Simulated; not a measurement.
A calculation with the unnamed code. Plane-wave DFT: an element X is put into a periodic supercell of the crystal below and the atoms relax. X is one of the candidates, and is told by the neutral defect's formation energy over the elements (uncorrected), its moments where the run had spin, and its relaxed neighbours, eight at most.

```
cell
1.0
     2.4043    1.3881    4.3749
    -2.4043    1.3881    4.3749
     0.0000   -2.7762    4.3749
Al O
4 6
Direct
  0.1479 0.1479 0.1479
  0.3521 0.3521 0.3521
  0.6479 0.6479 0.6479
  0.8521 0.8521 0.8521
  0.9438 0.5562 0.2500
  0.4438 0.7500 0.0562
  0.5562 0.2500 0.9438
  0.2500 0.9438 0.5562
  0.7500 0.0562 0.4438
  0.0562 0.4438 0.7500
```

host atoms in supercell: 40
functional: PBE
wave cutoff: 420 eV
k mesh: 2, 2, 2
k shift: 0.5, 0.5, 0.5 mesh steps
gaussian smearing: 0.02 eV
start displacement: 0 angstrom
electrons started on: no chosen atoms
candidate elements: Sc, Cu, Se, Y, Ba, Bi
found formation energy: 8.668 eV
found moment change of cell: 1 muB
found absolute moment of cell: 1.06 muB
found largest move from host sites: 0.615 angstrom
found added atom moment: 0.07 muB

```json
{"supercell vector": "A", "supercell times a (host cell vectors)": "-1", "supercell times b (host cell vectors)": "1", "supercell times c (host cell vectors)": "1"}
{"supercell vector": "B", "supercell times a (host cell vectors)": "1", "supercell times b (host cell vectors)": "-1", "supercell times c (host cell vectors)": "1"}
{"supercell vector": "C", "supercell times a (host cell vectors)": "1", "supercell times b (host cell vectors)": "1", "supercell times c (host cell vectors)": "-1"}
```

```
change element  change kind  change place a (host cell vectors)  change place b (host cell vectors)  change place c (host cell vectors)
             X        on Al                              0.1479                              0.1479                              0.1479
```

```
found neighbour element  found neighbour distance (angstrom)
                      O                                2.209
                      O                                2.209
                      O                                2.209
                      O                                2.571
                      O                                2.571
                      O                                2.571
                      O                                2.855
                      O                                2.855
```

Q: Which element is X?

A: Ba.

Caveats: the atoms kept the symmetry of the start, so a distorted state could lie lower; the supercell is small.

Time and hardware: 5 timed runs behind this took 1.6 to 44 s of wall time each (median 3.3 s), on 8 threads of Arm Neoverse V2. Among them: PBE single point (40 atoms), 1.6 s; PBE cell relaxation (10 atoms), 3.3 s; PBE phonon run, 42 s; PBE relaxation (40 atoms), 44 s. Launch command: `dft run input.yaml --threads 8 --pin off --max-ram 16384MiB --backend cpu --events-out ev --progress --plain --runs-dir out`. Each time covers all that its run computed. The machines were shared, and the program was a development build.
